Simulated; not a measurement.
# MoPt2: equal strain of all cell vectors

An exercise on one series of results from a longer session: the logs are not shown, and one member is left open.

Program: an electronic-structure code. Level of theory: DFT PBEsol, scalar-relativistic, plane waves, PAW. These are calculated values, not measurements.

3 further runs of the same task are left out: 3 set aside as unsound or not needed.

## The starting structure

The structure is orthorhombic, space group Immm (No. 71). Conventional cell: a = 2.745 Å, b = 3.933 Å, c = 8.263 Å, α = 90.00°, β = 90.00°, γ = 90.00°. Mo (site symmetry mmm) has 2 Mo at 2.74 Å and 10 Pt at 2.75 to 2.78 Å in its first shell of neighbours. Around Pt (site symmetry mm2) lie 7 Pt at 2.70 to 2.79 Å and 5 Mo at 2.75 to 2.78 Å.

Structure file:

```
CELL_PARAMETERS angstrom
2.74478 0.00000 0.00000
0.00000 3.93294 0.00000
0.00000 0.00000 8.26303
ATOMIC_POSITIONS crystal
Mo 0.00000 0.00000 0.00000
Mo 0.50000 0.50000 0.50000
Pt 0.50000 0.50000 0.83663
Pt 0.00000 0.00000 0.66337
Pt 0.00000 0.00000 0.33663
Pt 0.50000 0.50000 0.16337
```

The first run:

Contents of input.yaml:

```yaml
crystal:
  lattice:
    - [2.744783846, 0.0, 0.0]
    - [0.0, 3.9329385142, 0.0]
    - [0.0, 0.0, 8.2630304569]
  atoms:
    - { symbol: Mo, position: [0.0, 0.0, 0.0] }
    - { symbol: Mo, position: [0.5, 0.5, 0.5] }
    - { symbol: Pt, position: [0.5, 0.5, 0.8366345824] }
    - { symbol: Pt, position: [0.0, 0.0, 0.6633654176] }
    - { symbol: Pt, position: [0.0, 0.0, 0.3366345824] }
    - { symbol: Pt, position: [0.5, 0.5, 0.1633654176] }
basis:
  ecutwfc: 420
kpoints:
  mp_grid: { grid: [14, 10, 6] }
hamiltonian:
  xc: pbesol
scf:
  occupations: { method: gaussian, width: 0.1 }
output:
  forces: true
  stress: true
  eigenvalues: true
```

Run with:

```
$ dft run input.yaml --threads 1 --pin off --max-ram 2560MiB --backend cpu --events-out ev --progress --plain --runs-dir out
```

Among the steps run: Zero strain; At -1.0 %; Strain +1.0 %; At -2.0 %; Strain +2.0 %; The cell strained by -3.0 %; The cell strained by +3.0 %.

One of the session's tables, all rows but one given; the rest of the session is left out.

Lengths are those of the vectors of the cell that was run; stresses in GPa:

| strain (%) | ΔE (meV/atom) | a (Å) | b (Å) | c (Å) |
| --- | --- | --- | --- | --- |
| -3.0 | 129.3 | 2.662 | 3.815 | 8.015 |
| -2.0 | 55.2 | 2.690 | 3.854 | 8.098 |
| -1.0 | 13.2 | 2.717 | 3.894 | 8.180 |
| +0.0 | 0.0 | 2.745 | 3.933 | 8.263 |
| +1.0 | ? | ? | ? | ? |
| +2.0 | 47.1 | 2.800 | 4.012 | 8.428 |
| +3.0 | 101.8 | 2.827 | 4.051 | 8.511 |

Q: Estimate the row for strain (%) = +1.0 from the others.

Worked estimate for «ΔE (meV/atom)». A straight line through the neighbours (0.0, 0.0) and (2.0, 47.1) gives 0.0 + (47.1 − 0.0) × (1.0 − 0.0) / (2.0 − 0.0) = 23.6; a parabola fitted to 4 rows on both sides gives 12.2.

As computed: ΔE (meV/atom): 12.3; a (Å): 2.772; b (Å): 3.972; c (Å): 8.346. In «ΔE (meV/atom)» the line misses by +11.3 and the parabola by -0.1.

ΔE is over the unstrained cell. Stress in GPa, positive in compression, on the Cartesian axes of the input. 

Limits of these values: Warnings in the runs' records: stress scf threshold loose.

Wall times with 6 atoms in the input, where recorded: PBEsol single point, 40 s; PBEsol relaxation (6 runs), 2.7 to 4 min each. They ran on one thread of Arm Neoverse V2. Each time covers all that its run computed. The hosts were shared, and the program was a development build.
